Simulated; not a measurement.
## ⁹Be NMR of the central transition in Y2Be2SiO7

Cell: a Materials Project structure (computed, not necessarily an observed phase), taken as it stands.

```cif
data_structure
_symmetry_space_group_name_H-M 'P 1'
_symmetry_Int_Tables_number 1
_cell_length_a 7.3494
_cell_length_b 7.3494
_cell_length_c 4.8014
_cell_angle_alpha 90.000
_cell_angle_beta 90.000
_cell_angle_gamma 90.000
_cell_volume 259.34
loop_
_atom_site_label
_atom_site_type_symbol
_atom_site_fract_x
_atom_site_fract_y
_atom_site_fract_z
_atom_site_occupancy
Y1 Y 0.15901 0.34099 0.50751 1
Y2 Y 0.65901 0.15901 0.49249 1
Y3 Y 0.34099 0.84099 0.49249 1
Y4 Y 0.84099 0.65901 0.50751 1
Be5 Be 0.13667 0.63667 0.04016 1
Be6 Be 0.63667 0.86333 0.95984 1
Be7 Be 0.36333 0.13667 0.95984 1
Be8 Be 0.86333 0.36333 0.04016 1
Si9 Si 0.50000 0.50000 0.00000 1
Si10 Si 0.00000 0.00000 0.00000 1
O11 O 0.91831 0.16291 0.19880 1
O12 O 0.83709 0.91831 0.80120 1
O13 O 0.16291 0.08169 0.80120 1
O14 O 0.08169 0.83709 0.19880 1
O15 O 0.41831 0.33709 0.80120 1
O16 O 0.58169 0.66291 0.80120 1
O17 O 0.66291 0.41831 0.19880 1
O18 O 0.33709 0.58169 0.19880 1
O19 O 0.64131 0.85869 0.29110 1
O20 O 0.14131 0.64131 0.70890 1
O21 O 0.85869 0.35869 0.70890 1
O22 O 0.35869 0.14131 0.29110 1
O23 O 0.50000 0.00000 0.81856 1
O24 O 0.00000 0.50000 0.18144 1
```

Atom numbers follow the list; atoms alike are taken as one site, whose name carries the number of the first.

Computed with an electronic-structure code: DFT, r2SCAN, plane waves and PAW, scalar-relativistic, 500 eV cutoff, Γ-centred 3×3×4 k-points, Fermi–Dirac smearing 0.02 eV.

⁹Be has I = 3/2 and Q = 52.88 mb (Pyykkö 2018); at 9.4 T its Larmor frequency is ν₀ = 56.2 MHz. Only the quadrupole interaction is simulated: positions count from each site's isotropic chemical shift, and J coupling is left out, as are shift anisotropy and dipolar coupling, which fast spinning averages.

Q: Simulate the second-order pattern (fast magic-angle spinning, Gaussian broadening 0.01 kHz) of site Be (4 O at 1.57–1.71 Å).

A: The calculation gives C_Q = -0.556 MHz and η = 0.60, so ν_Q = 0.278 MHz and the centre of gravity lies at -2.74 ppm (-0.154 kHz).

```csv
offset (kHz),height
-0.3830,0
-0.3702,1
-0.3574,7
-0.3446,8
-0.3318,8
-0.3190,9
-0.3061,13
-0.2933,23
-0.2805,25
-0.2677,27
-0.2549,29
-0.2421,31
-0.2293,34
-0.2165,40
-0.2036,67
-0.1908,100
-0.1780,75
-0.1652,69
-0.1524,69
-0.1396,75
-0.1268,91
-0.1140,72
-0.1011,59
-0.0883,52
-0.0755,47
-0.0627,43
-0.0499,40
-0.0371,38
-0.0243,36
-0.0115,26
0.0014,2
0.0142,0
```

At this cell the r2SCAN pressure is -5 GPa, so with r2SCAN the cell would shrink if it were relaxed. The entry's cell may itself be off. The largest force is 0.4 eV/Å, so the atoms aren't at the calculated equilibrium and relaxing them would move these values.

Run time: the run behind this (24 atoms in its input) took 58 s of wall time on one thread of Intel Xeon Platinum 8259CL (Skylake/Cascade Lake). Command: `dft run input.yaml --threads 1 --pin off --max-ram 2560MiB --backend cpu --events-out ev --progress --plain --runs-dir out`. The host was shared with other jobs. The program was a development build.
